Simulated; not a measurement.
**LaMg$_{2}$: all-electron results**

```
CELL_PARAMETERS angstrom
0.00000 4.39350 4.39350
4.39350 0.00000 4.39350
4.39350 4.39350 0.00000
ATOMIC_POSITIONS crystal
La 0.50000 0.50000 0.50000
La 0.75000 0.75000 0.75000
Mg 0.12500 0.12500 0.12500
Mg 0.62500 0.12500 0.12500
Mg 0.12500 0.12500 0.62500
Mg 0.12500 0.62500 0.12500
```

Atoms are numbered in the order listed.

The cell is COD entry 1538204, as deposited and not checked against the literature; nothing was relaxed.

No spin–orbit coupling, which matters for the heavy atoms here.

Levels of theory: DFT, PBE, all-electron LAPW, scalar-relativistic; DFT, PBE, PAW with the program's default frozen-core files, scalar-relativistic.

For LAPW: a Γ-centred 6×6×6 k mesh, Fermi–Dirac smearing of 0.05 eV, basis error target 1 meV/atom, no spin polarisation. PAW takes a cutoff of 420 eV at this cell. The runs share mesh, smearing and spin set-up. Values come from LAPW unless marked.

```
Band gap                         : none: bands cross the Fermi level, a metal
Bader charges (from the PAW run) : La1 +0.62, Mg3 -0.31 e
Pressure at this cell            : 0.01 GPa
Volume per atom                  : 28.27 Å³
```

Löwdin charges (with 1.49 e of the cell spilling out of the atomic basis, so their sizes and signs hang on that basis): what does the calculation give?

La1 -0.96, Mg3 0.85 e.

Give the computed value. Density of states at the Fermi level (0.2 eV bin).

5.78 states/eV per cell.

Of two timed runs behind this (inputs of 6 atoms), the shorter needed 16 s of wall time and the longer 21 s, on 2 threads (processor not recorded). The program was a development build.
